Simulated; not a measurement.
RbLaS₂: stiffness from a series of strains

```
CELL_PARAMETERS angstrom
2.14800 1.24015 7.64333
-2.14800 1.24015 7.64333
0.00000 -2.48030 7.64333
ATOMIC_POSITIONS crystal
Rb 0.00000 0.00000 0.00000
La 0.50000 0.50000 0.50000
S 0.23370 0.23370 0.23370
S 0.76630 0.76630 0.76630
```

Atom numbers follow the list: Rb1, La2, S3, S4.

Conventional cell: a = 4.296 Å, b = 4.296 Å, c = 22.930 Å, α = 90.00°, β = 90.00°, γ = 120.00°. Rb (atom 1) is surrounded by 6 S at 3.37 Å. La (atom 2) is surrounded by 6 S at 2.92 Å. S (atom 3) is surrounded by 3 La at 2.92 Å.

The geometry is COD entry 4030785, unchecked; take it as a test cell.

No spin–orbit coupling, which matters for the heavy atoms here.

Computed with an electronic-structure code, DFT, LDA, all-electron LAPW, scalar-relativistic.

The runs use a Γ-centred 7×7×7 k mesh, Fermi–Dirac smearing of 0.01 eV, basis error target 0.5 meV/atom, no spin polarisation.

The strain is applied along the Cartesian axes of the cell as listed (the other components stay zero). Fractional coordinates are held (clamped ions).

σ is the change of stress from the unstrained cell, whose pressure is -2.85 GPa (positive in compression); in σ tension is positive, so slopes are stress–strain coefficients at that pressure.

Only quantities that a quadratic follows smoothly over the whole series are listed; rougher ones are left out.

| εzz | σzz (GPa) | σxx (GPa) |
| --- | --- | --- |
| -0.0200 | -1.30 | -0.54 |
| -0.0100 | -0.65 | -0.26 |
| 0.0000 | 0.00 | 0.00 |
| 0.0200 | 1.25 | 0.46 |

Fit the series and read off the stiffness at zero strain.

Least-squares fits y = p0 + p1 x + p2 x² to the rows give σzz (GPa): p1 = 63.8, p2 = -57; σxx (GPa): p1 = 25, p2 = -100. So C33 = 64 GPa and C13 = 25 GPa, for these axes.

One run, at εzz = 0.0100, is withheld. Predict its row.

The fits give 0.63, 0.24; the run gave 0.63, 0.24.

Run times: 5 timed runs behind this (inputs of 4 atoms) needed 35 to 68 s of wall time each (median 67 s), on one thread of Arm Neoverse V1 or Intel Xeon 6975P-C (Granite Rapids). Launch command: `dft run input.yaml --threads 1 --pin off --max-ram 4096MiB --backend cpu --events-out ev --progress --plain --runs-dir out`. The hosts were shared, and the program was a development build.
